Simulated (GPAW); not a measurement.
# GeSe (Cm) in GPAW: convergence with density grid spacing (A)

Aim: find how far density grid spacing (A) must go before the results for GeSe settle, at RPBE. This setting moves, with any that are tied to it; all else stays.

Everything below comes from runs of GPAW 26.7.0. Logs are shortened: lines on timing, memory, paths and dates and some standing lists are left out, and cuts for length are marked. The log counts tension as positive stress, the text compression.

**1. The cell of the first run**

The typed cell holds 2 atoms: a = 3.972 Å, b = 3.972 Å, c = 3.972 Å, α = 60.00°, β = 60.00°, γ = 60.00°.

The cell comes from a database or a generator and needn't be the stable form of this composition.

The cell isn't the ideal one: atoms moved at random, drawn with an rms of 0.05 Å.

**2. With density grid spacing (A) 0.24**

Contents of run.py:

```python
from ase.dft.bandgap import bandgap
from ase.io import read, write
from ase.units import GPa
from gpaw import GPAW, PW

atoms = read('POSCAR')

calc = GPAW(mode=PW(600),
            h=0.24,
            xc='RPBE',
            kpts={'size': (5, 5, 5), 'gamma': True},
            occupations={'name': 'fermi-dirac', 'width': 0.05},
            nbands=13,
            convergence={'density': 1e-05, 'energy': 1e-05},
            maxiter=100,
            txt='gpaw.txt')
atoms.calc = calc
energy = atoms.get_potential_energy()
forces = atoms.get_forces()
stress = atoms.get_stress()
calc.write('gs.gpw')
write('result.traj', atoms)
print(f'Energy: {energy:.6f} eV')
print('Forces (eV/A):')
print(forces.round(4))
print('Stress (GPa):', (stress / GPa).round(3))
print('Fermi level:', round(calc.get_fermi_level(), 4), 'eV')
print(f'Gap: {bandgap(calc)[0]:.4f} eV, direct: {bandgap(calc, direct=True)[0]:.4f} eV')
```

Contents of POSCAR:

```
GeSe
1.0
    0.0000000000      2.8084536552      2.8084536552
    2.8084536552      0.0000000000      2.8084536552
    2.8084536552      2.8084536552      0.0000000000
Se Ge
1 1
Direct
    0.5097740000      0.4811910000      0.5041580000
   -0.0205410000      0.0114870000     -0.0035740000
```

Potentials or basis: the program's PAW data sets (release 1.2.1) made for this functional, pw.

Started as:

```sh
> OMP_NUM_THREADS=1 python run.py
```

gpaw.txt:

```text
__  _  _
 | _ |_)|_||  |
 |__||  | ||/\| - 26.7.0

Input parameters:
  mode=PW(ecut=600.0),
  convergence={'density': 1e-05, 'energy': 1e-05},
  h=0.24,
  kpts=MonkhorstPack(size=(5, 5, 5), gamma=True),
  maxiter=100,
  nbands=13,
  occupations=Occupations(name='fermi-dirac', width=0.05),
  xc=XC(name='RPBE')

Diagonalizing LCAO Hamiltonian
Converting LCAO to pw mode

                Se

       Ge

Atoms  # Å, Bohr magnetons
|   | symbol |        x |         y |         z |    initial magnetic moments |
|---|--------|----------|-----------|-----------|-----------------------------|
| 0 |     Se | 2.767307 |  2.847581 |  2.783079 | ( 0.0000,  0.0000,  0.0000) |
| 1 |     Ge | 0.022223 | -0.067726 | -0.025428 | ( 0.0000,  0.0000,  0.0000) |

Unit cell  # Å
| periodic |        x |        y |        z |  lengths |    angles |
|----------|----------|----------|----------|----------|-----------|
|      yes | 0.000000 | 2.808454 | 2.808454 | 3.971753 | 60.000000 |
|      yes | 2.808454 | 0.000000 | 2.808454 | 3.971753 | 60.000000 |
|      yes | 2.808454 | 2.808454 | 0.000000 | 3.971753 | 60.000000 |

Number of symmetries: 1
Symmetry operations  # r_c * U_cc + t_c -> r_c
|   | kind |            matrix            |
|---|------|------------------------------|
| 0 |  E   |  1, 0, 0,  0, 1, 0,  0, 0, 1 |

BZ-sampling:
  Number of BZ points: 125
  Number of IBZ points: 63

  Monkhorst-Pack size: [5, 5, 5]
  Monkhorst-Pack shift: [0, 0, 0]

K-points  # in reciprocal-cell coordinates
|     |                                coordinates |     weight |
|-----|--------------------------------------------|------------|
|   0 | (  0.00000000,   0.00000000,   0.00000000) | 0.00800000 |
|   1 | (  0.00000000,   0.00000000,   0.20000000) | 0.01600000 |
|   2 | (  0.00000000,   0.00000000,   0.40000000) | 0.01600000 |
|   3 | (  0.00000000,   0.20000000,  -0.40000000) | 0.01600000 |
|   4 | (  0.00000000,   0.20000000,  -0.20000000) | 0.01600000 |
|   5 | (  0.00000000,   0.20000000,   0.00000000) | 0.01600000 |
|   6 | (  0.00000000,   0.20000000,   0.20000000) | 0.01600000 |
|   7 | (  0.00000000,   0.20000000,   0.40000000) | 0.01600000 |
|   8 | (  0.00000000,   0.40000000,  -0.40000000) | 0.01600000 |
[... 83 lines left out ...]
density mixing:
  MSR1-Mixer
  Pratt-step length: 0.05
  Maximum mixing coefficient: 0.75
  Old densities: 10
  SVD Regularization: 0.005
  Good broyden scale: 1.0
  Trust region scale: 1.0
  Backstep threshold: 4.0
  History deletion threshold: 6.0
  Fourier metric: weight=20.0, sigma=0.015

occupation numbers:
  Fermi-Dirac:
    width: 0.0500  # eV

poisson solver:
  ecut: 4800.0  # eV

xc functional:
  name: RPBE with 2 nearest neighbor stencil

convergence criteria:
[... 6 lines left out ...]
|iter     | |      energy | eigst |  dens |
|---------|-|-------------|-------|-------|
|iter:   1| |   -7.797468 | -0.57 |       |
|iter:   2| |   -7.779918 | -2.85 | -1.14 |
|iter:   3| |   -7.725475 | -2.65 | -1.18 |
|iter:   4| |   -7.728051 | -4.14 | -1.79 |
|iter:   5| |   -7.728668 | -4.58 | -2.17 |
|iter:   6| |   -7.728675 | -5.96 | -3.13 |
|iter:   7| |   -7.728675c| -7.43c| -3.87 |
|iter:   8| |   -7.728675c| -8.56c| -4.34 |
|iter:   9| |   -7.728675c| -8.80c| -5.26c|

Converged in 9 steps
Energy contributions relative to reference atoms: (reference = -123213.602593)

Energy contributions:
  Kinetic:          13.859212
  Coulomb:         -13.780456
  Zero:             -0.022264
  External:          0.000000
  Xc:               -7.785166
  Entropy:          -0.000004
  Spinorbit:         0.000000
  ----------------------------
  Free energy:      -7.728678
  Extrapolated:     -7.728675

dipole moment: (0.263450, 17.491600, -0.388368)  # |e|*Ang

Fermi level: 7.183
Eigenvalues  # (at kpt = [0.000, 0.000, 0.000])
| band index |      eig [eV] | occ [0-2] |
|------------|---------------|-----------|
|          0 |        -7.954 |     2.000 |
|          1 |         1.575 |     2.000 |
|          2 |         4.574 |     2.000 |
|          3 |         4.642 |     2.000 |
|          4 |         4.647 |     2.000 |
|          5 |        10.926 |     0.000 |
|          6 |        10.939 |     0.000 |
|          7 |        11.116 |     0.000 |
|          8 |        12.961 |     0.000 |
|          9 |        13.119 |     0.000 |
|         10 |        13.132 |     0.000 |
|         11 |        15.309 |     0.000 |
|         12 |        15.347 |     0.000 |

Gap: 1.076 eV
Transition (v -> c):
  (s=0, k=24, n=4, [0.20, 0.00, -0.20]) -> (s=0, k=20, n=5, [0.20, -0.20, 0.00])
Direct/indirect transitions are different
Direct gap: 1.098 eV
Transition at: (s=0, k=24, n=4, [0.20, 0.00, -0.20])

Forces  # eV/Ang
|        x |        y |        z |
|----------|----------|----------|
| -0.06901 |  0.10906 |  0.00006 |  # Se   0
|  0.06899 | -0.10903 | -0.00006 |  # Ge   1

Stress tensor  # eV/Ang^3
|         x |         y |         z |
|-----------|-----------|-----------|
| -0.019853 |  0.001339 |  0.000001 |
|  0.001339 | -0.021005 | -0.000001 |
|  0.000001 | -0.000001 | -0.019236 |

# Writing to gs.gpw (mode='')
```

stdout:

```text
Energy: -7.728675 eV
Forces (eV/A):
[[-6.900e-02  1.091e-01  1.000e-04]
 [ 6.900e-02 -1.090e-01 -1.000e-04]]
Stress (GPa): [-3.181 -3.365 -3.082 -0.     0.     0.215]
Fermi level: 7.1834 eV
Gap: 1.0755 eV, direct: 1.0977 eV
```

Run time: 16 s. Hardware: 1 thread of Arm Neoverse V1, shared host; peak memory 0.16 GiB.

What came out:

```yaml
Free_energy: -7.7287 eV
Pressure: 3.2 GPa
Largest_force: 0.129 eV/Å
Band_gap_on_the_k_mesh: 1.08 eV, indirect (least direct gap 1.10 eV)
```

**3. With density grid spacing (A) 0.2**

run.py, as its differences from that of step 2:

```diff
@@ -8,3 +8,3 @@
 calc = GPAW(mode=PW(600),
-            h=0.24,
+            h=0.2,
             xc='RPBE',
```

POSCAR is that of step 2.

Potentials or basis: the program's PAW data sets (release 1.2.1) made for this functional, pw.

Started as:

```sh
> OMP_NUM_THREADS=1 python run.py
```

It took 15 s on 1 thread of Arm Neoverse V1, shared host; peak memory 0.17 GiB.

Results:

| Quantity | Value |
| --- | --- |
| Free energy | -7.7288 eV |
| Pressure | 3.2 GPa |
| Largest force | 0.129 eV/Å |
| Band gap on the k mesh | 1.08 eV, indirect (least direct gap 1.10 eV) |

**4. With density grid spacing (A) 0.17**

run.py, as its differences from that of step 3:

```diff
@@ -8,3 +8,3 @@
 calc = GPAW(mode=PW(600),
-            h=0.2,
+            h=0.17,
             xc='RPBE',
```

POSCAR is that of step 3.

Started as:

```sh
> OMP_NUM_THREADS=1 python run.py
```

Wall time 25 s (1 thread of Arm Neoverse V1, shared host); peak memory 0.17 GiB.

Results:

```
Free energy            : -7.7284 eV
Pressure               : 3.2 GPa
Largest force          : 0.129 eV/Å
Band gap on the k mesh : 1.08 eV, indirect (least direct gap 1.10 eV)
```

**5. With density grid spacing (A) 0.15**

run.py, as its differences from that of step 4:

```diff
@@ -8,3 +8,3 @@
 calc = GPAW(mode=PW(600),
-            h=0.17,
+            h=0.15,
             xc='RPBE',
```

POSCAR is that of step 4.

Started as:

```sh
> OMP_NUM_THREADS=1 python run.py
```

Wall time 33 s (1 thread of Arm Neoverse V1, shared host); peak memory 0.18 GiB.

The run converged. Its results:

```
Free energy            : -7.7284 eV
Pressure               : 3.2 GPa
Largest force          : 0.129 eV/Å
Band gap on the k mesh : 1.08 eV, indirect (least direct gap 1.10 eV)
```

**6. With density grid spacing (A) 0.13**

run.py, as its differences from that of step 5:

```diff
@@ -8,3 +8,3 @@
 calc = GPAW(mode=PW(600),
-            h=0.15,
+            h=0.13,
             xc='RPBE',
```

POSCAR is that of step 5.

Potentials or basis: the program's PAW data sets (release 1.2.1) made for this functional, pw.

Started as:

```sh
> OMP_NUM_THREADS=1 python run.py
```

Wall time 35 s (1 thread of Arm Neoverse V1, shared host); peak memory 0.2 GiB.

The run converged. Its results:

```yaml
Free_energy: -7.7284 eV
Pressure: 3.2 GPa
Largest_force: 0.129 eV/Å
Band_gap_on_the_k_mesh: 1.08 eV, indirect (least direct gap 1.10 eV)
```

**7. With density grid spacing (A) 0.11**

run.py, as its differences from that of step 6:

```diff
@@ -8,3 +8,3 @@
 calc = GPAW(mode=PW(600),
-            h=0.13,
+            h=0.11,
             xc='RPBE',
```

POSCAR is that of step 6.

Started as:

```sh
> OMP_NUM_THREADS=1 python run.py
```

It took 86 s on 1 thread of Arm Neoverse V1, shared host; peak memory 0.24 GiB.

It converged, with:

* Free energy: -7.7283 eV
* Pressure: 3.2 GPa
* Largest force: 0.129 eV/Å
* Band gap on the k mesh: 1.08 eV, indirect (least direct gap 1.10 eV)

**8. With density grid spacing (A) 0.09**

run.py, as its differences from that of step 7:

```diff
@@ -8,3 +8,3 @@
 calc = GPAW(mode=PW(600),
-            h=0.11,
+            h=0.09,
             xc='RPBE',
```

POSCAR is that of step 7.

Started as:

```sh
> OMP_NUM_THREADS=1 python run.py
```

It took 2.1 min on 1 thread of Arm Neoverse V1, shared host; peak memory 0.28 GiB.

It converged, with:

* Free energy: -7.7283 eV
* Pressure: 3.2 GPa
* Largest force: 0.129 eV/Å
* Band gap on the k mesh: 1.08 eV, indirect (least direct gap 1.10 eV)

**9. Result**

```csv
density grid spacing (A),"energy less the tightest run, at zero smearing (meV/atom)",SCF cycles,CPU time (s),peak memory (GiB)
0.24,-0.17,9,16,0.16
0.2,-0.24,9,15,0.17
0.17,-0.05,9,25,0.17
0.15,-0.03,9,33,0.18
0.13,-0.01,9,35,0.2
0.11,0.00,9,86,0.24
0.09,0.00,9,130,0.28
```

Against the tightest run, the energy stays within 1 meV/atom from 0.24 on. The tightest run that finished is the yardstick and may itself not be fully converged.

Caveats: an odd mesh through Γ misses points on the zone boundary, where band edges often lie.
